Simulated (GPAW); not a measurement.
Here is a GPAW 26.7.0 calculation.

Contents of run.py:

```python
from ase.dft.bandgap import bandgap
from ase.io import read, write
from ase.units import GPa
from gpaw import GPAW, PW, setup_paths

setup_paths.insert(0, '.')

atoms = read('Ba2HN.xyz')

calc = GPAW(mode=PW(800),
            xc='PBEsol',
            kpts={'size': (8, 8, 8), 'gamma': True},
            occupations={'name': 'methfessel-paxton', 'order': 0, 'width': 0.05},
            nbands=25,
            convergence={'density': 1e-05, 'energy': 1e-05},
            maxiter=150,
            txt='gpaw.txt')
atoms.calc = calc
energy = atoms.get_potential_energy()
forces = atoms.get_forces()
stress = atoms.get_stress()
calc.write('gs.gpw')
write('result.traj', atoms)
print(f'Energy: {energy:.6f} eV')
print('Forces (eV/A):')
print(forces.round(4))
print('Stress (GPa):', (stress / GPa).round(3))
print('Fermi level:', round(calc.get_fermi_level(), 4), 'eV')
print(f'Gap: {bandgap(calc)[0]:.4f} eV, direct: {bandgap(calc, direct=True)[0]:.4f} eV')
```

The input Ba2HN.xyz:

```xyz
4
Lattice="2.0130000000 1.1622060919 6.8310000000 -2.0130000000 1.1622060919 6.8310000000 0.0000000000 -2.3244121838 6.8310000000" Properties=species:S:1:pos:R:3 pbc="T T T"
Ba     0.0000000000      0.0000000000     15.5738602800
Ba     0.0000000000      0.0000000000      4.9191397200
N      0.0000000000      0.0000000000     10.2465000000
H      0.0000000000      0.0000000000      0.0000000000
```

Potentials or basis: PAW data sets generated in the run's folder for this functional, pw.

Launch:

```bash
$ gpaw-setup -f PBEsol Ba H N
$ OMP_NUM_THREADS=1 python run.py
```

(1) Predict the band gap on the k mesh.

(2) Predict the pressure.

(3) Estimate the largest force.

Results:

(1) 0.97 eV, indirect (least direct gap 1.31 eV).

(2) -1.2 GPa.

(3) 0.107 eV/Å.

Caveat: spin-orbit coupling is left out, which moves the levels of the heavy elements; the program warned that so skewed a cell can give wrong results.

Time and hardware: the PBEsol single point behind this (4 atoms in its input) took 10 min of wall time on one thread of Arm Neoverse N1. The host was shared with other jobs, which can slow a run.
